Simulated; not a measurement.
## Magnetovolume behaviour of LaNi (Cmcm)

The reference geometry is a structure from the Materials Project; nothing is relaxed.

Common settings: PBE, 7×7×6 k mesh, Fermi–Dirac smearing of 0.08 eV. PAW means the program on its default frozen-core files; LAPW is all-electron LAPW. Site moments are integrated in spheres about the atoms, whose radii differ between the methods.

Input of the first run:

```yaml
crystal:
  lattice:
    - [1.90498144, -5.45213575, 0.0]
    - [1.90498144, 5.45213575, 0.0]
    - [0.0, 0.0, 4.36346257]
  atoms:
    - { symbol: La, position: [0.86654421, 0.13345579, 0.75] }
    - { symbol: La, position: [0.13345579, 0.86654421, 0.25] }
    - { symbol: Ni, position: [0.57280417, 0.42719583, 0.75], spin: 1.5 }
    - { symbol: Ni, position: [0.42719583, 0.57280417, 0.25], spin: 1.5 }
magnetization:
  spin_polarized: true
kpoints:
  mp_grid: { grid: [7, 7, 6] }
scf:
  occupations: { method: fermi_dirac, width: 0.08 }
hamiltonian:
  xc: pbe
  pseudopotentials: { kind: paw }
output:
  forces: true
  stress: true
  eigenvalues: true
  populations: true
```

Command: `dft run input.yaml --threads 2 --pin off --max-ram 6144MiB --backend cpu --events-out ev --progress --plain --runs-dir out`

The input for «volume scaled by 0.88» by LAPW differs from it in these lines, output keys apart:

```diff
-    - [1.90498144, -5.45213575, 0.0]
-    - [1.90498144, 5.45213575, 0.0]
-    - [0.0, 0.0, 4.36346257]
+    - [1.8255131798, -5.2246942992, 0.0]
+    - [1.8255131798, 5.2246942992, 0.0]
+    - [0.0, 0.0, 4.1814362407]
-  pseudopotentials: { kind: paw }
+  pseudopotentials: { kind: all_electron, lapw: { basis_error: 0.001 } }
```

The cell shown is scaled evenly to other volumes, and every spin-polarised run starts from the same moments.

The search for lower states is left at its default.

```
V/V₀  Å³/atom  M PAW (μB/cell)  M LAPW (μB/cell)  largest site moment, PAW (μB)  P PAW (GPa)  P LAPW (GPa)  F − F(unpolarised), PAW (meV/atom)
 0.7    15.86             0.00                 –                           0.00            ?             –                                   0
0.76    17.22             0.00              0.00                           0.00         32.5          32.5                                   0
0.82    18.58             0.00              0.00                           0.00         20.7          20.7                                   0
0.88    19.94             0.00              0.00                           0.00         12.2          12.2                                   0
0.94    21.30             0.00                 –                           0.00          6.0             –                                   0
   1    22.66             0.00              0.00                           0.00          1.3           1.3                                   0
1.06    24.02             0.00                 –                           0.00            ?             –                                   0
1.12    25.38             0.00                 –                           0.00         -4.9             –                                   0
 1.2    27.19             0.00                 –                           0.00            ?             –                                   0
```

Problem. Give the missing entry: row "1.2", column "P PAW (GPa)".

Solution. -7.4.

Problem. Fill in "P PAW (GPa)" for the row "0.7".

Solution. 49.1.

Problem. What belongs in the row "1.06", column "P PAW (GPa)"?

Solution. -2.2.

No volume of the series keeps a moment.

 Spin–orbit coupling is left out although heavy atoms are present. These are results for the start and cell typed. The real compound can order otherwise, in a larger cell, or not at all, since semilocal functionals without spin fluctuations often overstate magnetism; near a collapse of the moment, mesh and smearing move it by tens of per cent.

Timing: 22 timed runs behind this (inputs of 4 atoms) took 3.7 s to 2.1 min of wall time each (median 17 s), on 2 threads of AMD EPYC 7R43 (Zen 3). The hosts were shared, so the times are rough. The program was a development build.
